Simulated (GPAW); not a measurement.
Here is a GPAW 26.7.0 calculation.

File run.py:

```python
from ase.eos import EquationOfState
from ase.io import Trajectory, read
from ase.units import GPa
from gpaw import GPAW, PW

atoms = read('NiO2.xyz')
atoms.set_initial_magnetic_moments([1.0, 0.0, 0.0])

traj = Trajectory('eos.traj', 'w')
volumes, energies = [], []
for x in [0.94, 0.96, 0.98, 1.0, 1.02, 1.04, 1.06]:
    a = atoms.copy()
    a.set_cell(atoms.cell * x**(1 / 3), scale_atoms=True)
    calc = GPAW(mode=PW(800),
                xc='PBE',
                kpts={'size': (11, 11, 6), 'gamma': True},
                occupations={'name': 'fermi-dirac', 'width': 0.05},
                nbands=26,
                convergence={'density': 1e-05, 'energy': 1e-05},
                maxiter=150,
                txt=f'eos-{x:.2f}.txt')
    a.calc = calc
    energies.append(a.get_potential_energy(force_consistent=True))
    volumes.append(a.get_volume())
    p = -a.get_stress()[:3].mean() / GPa
    calc.write(f'eos-{x:.2f}.gpw')
    traj.write(a)
    print(f'{x:.2f} {volumes[-1]:10.4f} A^3 {energies[-1]:14.6f} eV {p:9.3f} GPa', flush=True)

v0, e0, B = EquationOfState(volumes, energies, eos='birchmurnaghan').fit()
print(f'V0 = {v0:.4f} A^3, E0 = {e0:.6f} eV, B0 = {B / GPa:.2f} GPa')
```

File NiO2.xyz:

```xyz
3
Lattice="2.7987818650 0.0000000000 0.0000000000 -1.3993909325 2.4238161948 0.0000000000 0.0000000000 0.0000000000 4.6182730000" Properties=species:S:1:pos:R:3 pbc="T T T"
Ni     0.0000000000      0.0000000000      2.3091365000
O     -0.0000000001      1.6158774633      1.3575921494
O      1.3993909326      0.8079387315      3.2606808506
```

Potentials or basis: GPAW PAW data sets (gpaw-data 1.2.1), pw.

Command:

```console
$ OMP_NUM_THREADS=1 python run.py
```

Question: Predict the pressure derivative of the bulk modulus.

Answer: 4.4.

Question: What does it give for the bulk modulus at fixed shape and positions?

Answer: 180 GPa.

Question: What does it give for the equilibrium volume?

Answer: 10.83 Å³/atom.

Energy against volume, from the lowest point:
```csv
volume (Å³/atom),energy (meV/atom)
9.816,63.26
10.025,38.31
10.234,20.15
10.443,8.12
10.652,1.58
10.861,0.00
11.070,2.86
```

Caveat: the cell was scaled at fixed shape and fractional positions, which overstates the stiffness of a crystal with free parameters, most of all of layers and chains.

A run of the PBE equation of state behind this (3 atoms in its input) took 10 min on one thread of Intel Xeon Platinum 8488C (Sapphire Rapids). The host was shared, so the time is rough.
